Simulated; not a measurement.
CrAgS2:

```
Ag Cr S
1.0
     1.74870    1.00961    6.82700
    -1.74870    1.00961    6.82700
     0.00000   -2.01922    6.82700
Ag Cr S
1 1 2
Cartesian
  0.0000 0.0000 17.2860
  0.0000 0.0000 0.0000
  0.0000 0.0000 5.4459
  0.0000 0.0000 14.9245
```

Base run:

| Quantity | Value |
| --- | --- |
| Program | unnamed code |
| Functional | PBEsol |
| Potentials or basis | all-electron LAPW, scalar-relativistic |
| Cutoff | 265 eV (chosen from the basis error) |
| Basis error allowed | 0.002 eV/atom |
| k mesh | 9 × 9 × 9 |
| Occupations | fermi-dirac, width 0.05 eV |
| Spin | collinear spin, ferromagnetic start |
| Starting moments | [0.0, 3.0, 0.0, 0.0] μB |
| Hubbard terms | Ag d U = 2 eV, Cr d U = 2 eV |

Its results: band gap on the k mesh 0.80 eV, indirect (least direct gap 1.10 eV); pressure -1.5 GPa; net moment 3.00 μB per cell; site moments Ag -0.00; Cr +3.07; S -0.07, -0.11 μB; largest force 0.473 eV/Å.

Task: The run is repeated on the same cell with these changes: hubbard terms from Ag d U = 2 eV, Cr d U = 2 eV to none. What comes out?

Result: Band gap on the k mesh 0.64 eV, indirect (least direct gap 0.79 eV); pressure -3.7 GPa; net moment 3.00 μB per cell; site moments Ag +0.02; Cr +2.91; S -0.02, -0.06 μB; largest force 0.577 eV/Å.

The U term pushes filled and empty states of the shell apart.

Caveats: an odd mesh through Γ misses points on the zone boundary, where band edges often lie; a cell with one magnetic atom can't hold antiferromagnetic order, which such compounds often take; the density of states is complete only up to the lowest level of the last band computed; the magnetic state may not be the lowest (some runs); U is the effective U less J, on atomic orbitals that reach past the spheres (some runs).

Cost: of two timed runs behind this (inputs of 4 atoms), the shorter needed 65 s of wall time and the longer 1.9 min, on 4 threads of Arm Neoverse V2. Launch command: `dft run input.yaml --threads 4 --pin off --max-ram 12288MiB --backend cpu --events-out ev --progress --plain --runs-dir out`. The hosts were shared with other jobs. The program was a development build.
